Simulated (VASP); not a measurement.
# Hf in VASP: notebook

One slab, Hf, is run at these levels: PBE; tasks: single point.

Everything below comes from runs of VASP 6.6.1. Logs are shortened: lines on timing, memory, paths and dates and some standing lists are left out, and cuts for length are marked.

## (1) Starting point

The cell holds a slab with vacuum, 6 atoms: a = 3.197 Å, b = 3.197 Å, c = 24.645 Å, α = 90.00°, β = 90.00°, γ = 120.00°.

The slab is cut from a database's or a generator's crystal, which needn't be the stable form of the element.

## (2) Single point, PBE

The input, INCAR:

```
PREC     = Accurate       # precision mode
ENCUT    = 400            # plane-wave cutoff, eV
EDIFF    = 1E-7           # SCF threshold, eV
ISMEAR   = 1              # smearing method
SIGMA    = 0.1            # smearing width, eV
LREAL    = F              # projectors in reciprocal space
LASPH    = T              # aspherical terms in the spheres
NELM     = 120            # most SCF steps
ALGO     = Normal         # electronic algorithm
ISIF     = 2              # what is computed and relaxed
LWAVE    = F              # write WAVECAR
LCHARG   = F              # write CHGCAR
LDIPOL   = T            
IDIPOL   = 3            
DIPOL    = 0.5 0.5 0.500
GGA      = PE             # functional
NBANDS   = 44             # bands
LVHAR    = T            
LVACPOTAV= T
```

The input, KPOINTS:

```
regular mesh
0
Gamma
  15 15 1
```

The input, POSCAR:

```
Hf
1.0
    3.1966985242      0.0000000000      0.0000000000
   -1.5983492621      2.7684221302      0.0000000000
    0.0000000000      0.0000000000     24.6445000000
Hf
6
Direct
    0.6666666667      0.3333333334      0.2434620301
    0.3333333333      0.6666666666      0.3460772180
    0.6666666667      0.3333333334      0.4486924060
    0.3333333333      0.6666666666      0.5513075940
    0.6666666667      0.3333333334      0.6539227820
    0.3333333333      0.6666666666      0.7565379699
```

Potentials or basis: VASP PAW PBE potentials, release 64 (Hf_pv).

Launch:

```console
$ cat potpaw_PBE.64/Hf_pv/POTCAR > POTCAR
$ mpirun -np 1 vasp_std > vasp.out
```

OUTCAR:

```text
PREC = Accurate
   ENCUT = 400
   EDIFF = 1E-7
   ISMEAR = 1
   LREAL = F
   LASPH = T
   NELM = 120
   ISIF = 2
   GGA = PE

 Found     27 irreducible k-points:

 Following reciprocal coordinates:
            Coordinates               Weight
  0.000000  0.000000  0.000000      1.000000
  0.066667 -0.000000  0.000000      6.000000
  0.133333 -0.000000  0.000000      6.000000
  0.200000 -0.000000  0.000000      6.000000
  0.266667 -0.000000  0.000000      6.000000
  0.333333 -0.000000  0.000000      6.000000
   k-points           NKPTS =     27   k-points in BZ     NKDIM =     27   number of bands    NBANDS=     44
   number of dos      NEDOS =    301   number of ions     NIONS =      6
   total plane-waves  NPLWV =  93312
   dimension x,y,z NGX =    24 NGY =   24 NGZ =  162
   dimension x,y,z NGXF=    48 NGYF=   48 NGZF=  324
   ions per type =               6
   NGX,Y,Z   is equivalent  to a cutoff of  12.48, 12.48, 10.93 a.u.
   NGXF,Y,Z  is equivalent  to a cutoff of  24.96, 24.96, 21.86 a.u.
 SYSTEM =  unknown system
   PREC   = accura    normal or accurate (medium, high low for compatibility)
   ISTART =      0    job   : 0-new  1-cont  2-samecut
   ICHARG =      2    charge: 1-file 2-atom 10-const
   ISPIN  =      1    spin polarized calculation?
   LNONCOLLINEAR =      F non collinear calculations
   LSORBIT =      F    spin-orbit coupling
   LASPH  =      T    aspherical Exc in radial PAW
   ENCUT  =  400.0 eV  29.40 Ry    5.42 a.u.   5.21  5.21 40.19*2*pi/ulx,y,z
   NELM   =    120;   NELMIN=  2; NELMDL= -5     # of ELM steps
   EDIFF  = 0.1E-06   stopping-criterion for ELM
   LREAL  =      F    real-space projection
   EDIFFG = 0.1E-05   stopping-criterion for IOM
   NSW    =      0    number of steps for IOM
   IBRION =     -1    ionic relax: 0-MD 1-quasi-New 2-CG
   NFREE  =      0    steps in history (QN), initial steepest desc. (CG)
   ISIF   =      2    stress and relaxation
   ISYM   =      2    0-nonsym 1-usesym 2-fastsym
   POTIM  = 0.5000    time-step for ionic-motion
   TEBEG  =    0.0;   TEEND  =   0.0 temperature during run
   PSTRESS=    0.0 pullay stress
   NELECT =      60.0000    total number of electrons
   NUPDOWN=      -1.0000    fix difference up-down
   EMIN   =  10.00;   EMAX   =-10.00  energy-range for DOS
   EFERMI =   0.00;   METHOD = LEGACY
   ISMEAR =     1;   SIGMA  =   0.10  broadening in eV -4-tet -1-fermi 0-gaus
   EFERMI_NEDOS =   21; number of points for ismear=-14 and -15
   IALGO  =     38    algorithm
   IMIX   =      4    mixing-type and parameters
     AMIX     =   0.40;   BMIX     =  1.00
     AMIX_MAG =   1.60;   BMIX_MAG =  1.00
  volume/ion in A,a.u.               =      36.35       245.30
  Fermi-wavevector in a.u.,A,eV,Ry     =   1.064733  2.012053 15.424322  1.133656
  Thomas-Fermi vector in A             =   2.200261
   LORBIT       =      0    0 simple, 1 ext, 2 COOP (PROOUT), +10 PAW based schemes
   GGA     = PE    functional components
   LHFCALC =     F    Hartree Fock is set to
   AEXX    =    0.0000 exact exchange contribution
   IVDW    =     0    specifies the selected vdW correction
   LEPSILON=     F    determine dielectric tensor
   LRPA    =     F    only Hartree local field effects (RPA)
 non-spin polarized calculation
 Methfessel and Paxton  Order N= 1 SIGMA  =   0.10
  energy-cutoff  :      400.00
  volume of cell :      218.10
 maximum number of plane-waves:      3989
 NGX is ok and might be reduce to    24
   NGX = 11   NGY = 11   NGZ = 81

 dipolmoment           0.000000      0.000000      0.000000 electrons x Angstroem

 number of electron      60.0000015 magnetization

 dipolmoment           0.000000      0.000000     -0.000000 electrons x Angstroem

 Free energy of the ion-electron system (eV)
  ---------------------------------------------------
  ext. energy  EPLUGINS =         0.00000000
  ---------------------------------------------------
  free energy    TOTEN  =       -57.50943040 eV

  energy without entropy =      -57.51038553  energy(sigma->0) =      -57.50974878

 E-fermi :   1.4574     XC(G=0):  -7.7712

 val. band max:        1.4465000734   @ k =   0.3333  -0.0000   0.0000
 cond. band min:       1.4606959647   @ k =   0.2667   0.2667   0.0000
 fundamental gap:      0.0141958913
 Fermi energy:         1.4573941019

 k-point     1 :       0.0000    0.0000    0.0000
  band No.  band energies     occupation
      1     -29.6562      2.00000
      2     -29.6390      2.00000
      3     -29.4519      2.00000
      4     -29.1822      2.00000
      5     -29.1041      2.00000
      6     -29.1041      2.00000
[... 34 lines left out ...]
     41       3.0483     -0.00000
     42       3.3585     -0.00000

 k-point     2 :       0.0667   -0.0000    0.0000
  band No.  band energies     occupation
      1     -29.6488      2.00000
      2     -29.6333      2.00000
      3     -29.4469      2.00000
      4     -29.1895      2.00000
      5     -29.1306      2.00000
      6     -29.1232      2.00000
[... 34 lines left out ...]
     41       3.1502     -0.00000
     42       3.2655     -0.00000

 k-point     3 :       0.1333   -0.0000    0.0000
  band No.  band energies     occupation
      1     -29.6283      2.00000
      2     -29.6176      2.00000
      3     -29.4332      2.00000
      4     -29.2308      2.00000
      5     -29.2027      2.00000
      6     -29.1595      2.00000
[... 34 lines left out ...]
     41       3.2770     -0.00000
     42       3.4268     -0.00000

 k-point     4 :       0.2000   -0.0000    0.0000
  band No.  band energies     occupation
      1     -29.6000      2.00000
      2     -29.5954      2.00000
      3     -29.4157      2.00000
      4     -29.3215      2.00000
      5     -29.3015      2.00000
      6     -29.1938      2.00000
[... 34 lines left out ...]
     41       3.6639      0.00000
     42       3.7955      0.00000

 k-point     5 :       0.2667   -0.0000    0.0000
  band No.  band energies     occupation
      1     -29.5729      2.00000
      2     -29.5727      2.00000
      3     -29.4401      2.00000
      4     -29.4309      2.00000
      5     -29.3684      2.00000
      6     -29.2501      2.00000
[... 34 lines left out ...]
     41       3.9095      0.00000
     42       4.1618      0.00000

 k-point     6 :       0.3333   -0.0000    0.0000
  band No.  band energies     occupation
      1     -29.5657      2.00000
      2     -29.5637      2.00000
      3     -29.5280      2.00000
      4     -29.5258      2.00000
      5     -29.3677      2.00000
      6     -29.3253      2.00000
[... 34 lines left out ...]
     41       4.2754      0.00000
     42       4.5464      0.00000

 [... further k-points ...]

 [bands above 42 left out]

------------------------ aborting loop because EDIFF is reached ----------------------------------------

  FORCE on cell =-STRESS in cart. coord.  units (eV):
  Direction    XX          YY          ZZ          XY          YZ          ZX
  --------------------------------------------------------------------------------------
  -------------------------------------------------------------------------------------
  Total       -2.1215518     -2.1215518     -2.8135926     -0.0000000      0.0000000     -0.0000000
  in kB      -15.5851225    -15.5851225    -20.6689201     -0.0000000      0.0000000     -0.0000000
  external PRESSURE =     -17.2797217 kB  Pullay stress =       0.0000000 kB

 VOLUME and BASIS-vectors are now :
 -----------------------------------------------------------------------------
  energy-cutoff  :      400.00
  volume of cell :      218.10
      direct lattice vectors                 reciprocal lattice vectors
     3.196698524  0.000000000  0.000000000     0.312822743  0.180608295  0.000000000
    -1.598349262  2.768422130  0.000000000     0.000000000  0.361216589  0.000000000
     0.000000000  0.000000000 24.644500000     0.000000000  0.000000000  0.040577005

 POSITION                                       TOTAL-FORCE (eV/Angst)
 -----------------------------------------------------------------------------------
      1.59835      0.92281      6.00000         0.000000     -0.000000      0.641421
     -0.00000      1.84561      8.52890        -0.000000      0.000000     -0.759952
      1.59835      0.92281     11.05780        -0.000000      0.000000      0.156051
     -0.00000      1.84561     13.58670         0.000000     -0.000000     -0.156051
      1.59835      0.92281     16.11560         0.000000      0.000000      0.759952
     -0.00000      1.84561     18.64450        -0.000000     -0.000000     -0.641421
 -----------------------------------------------------------------------------------
    total drift:                                0.000000      0.000000      0.000000

  FREE ENERGIE OF THE ION-ELECTRON SYSTEM (eV)
  ---------------------------------------------------
  free  energy   TOTEN  =       -57.5094303966 eV

  energy  without entropy=      -57.5103855331  energy(sigma->0) =      -57.50974878

 vacuum level on the upper side and lower side of the slab         5.850         5.850
```

Wall time 9.1 min (1 thread of Intel Xeon Platinum 8259CL at 2.50GHz (Skylake/Cascade Lake), shared host); peak memory 0.34 GiB.

The run converged, but some of its settings lie outside the range that counts as converged, so its numbers aren't taken as properties of the slab.

What came out:

```
Free energy                     : -57.5094 eV
Largest force                   : 0.760 eV/Å
Band gap on the k mesh          : none (metal or under the smearing width)
Work function of the upper face : 4.39 eV
Work function of the lower face : 4.39 eV
```

## (3) Single point, PBE

This run uses another cell than the first one, of 45.20 Å³/atom, 1.243 times its volume.

The input, INCAR:

```
  PREC = Accurate
  ENCUT = 500
  EDIFF = 1E-7
  ISMEAR = 1
  SIGMA = 0.1
  LREAL = F
  LASPH = T
  NELM = 120
  ALGO = Normal
  ISIF = 2
  LWAVE = F
  LCHARG = F
  LDIPOL = T
  IDIPOL = 3
  DIPOL = 0.5 0.5 0.500
  GGA = PE
  NBANDS = 44
  LVHAR = T
  LVACPOTAV = T
```

KPOINTS is that of step 2.

The input, POSCAR:

```
Hf
1.0
    3.1966985242      0.0000000000      0.0000000000
   -1.5983492621      2.7684221302      0.0000000000
    0.0000000000      0.0000000000     30.6445000000
Hf
6
Direct
    0.6666666667      0.3333333334      0.2936905481
    0.3333333333      0.6666666666      0.3762143288
    0.6666666667      0.3333333334      0.4587381096
    0.3333333333      0.6666666666      0.5412618904
    0.6666666667      0.3333333334      0.6237856712
    0.3333333333      0.6666666666      0.7063094519
```

Potentials or basis: VASP PAW PBE potentials, release 64 (Hf_pv).

Launch:

```console
$ cat potpaw_PBE.64/Hf_pv/POTCAR > POTCAR
$ mpirun -np 1 vasp_std > vasp.out
```

It took 7.1 min on 1 thread of Intel Xeon 6975P-C (Granite Rapids), shared host; peak memory 0.47 GiB.

These settings aren't checked as converged: the numbers below hold their error.

Results:

- Free energy: -57.5135 eV
- Largest force: 0.759 eV/Å
- Band gap on the k mesh: none (metal or under the smearing width)
- Work function of the upper face: 4.40 eV
- Work function of the lower face: 4.40 eV
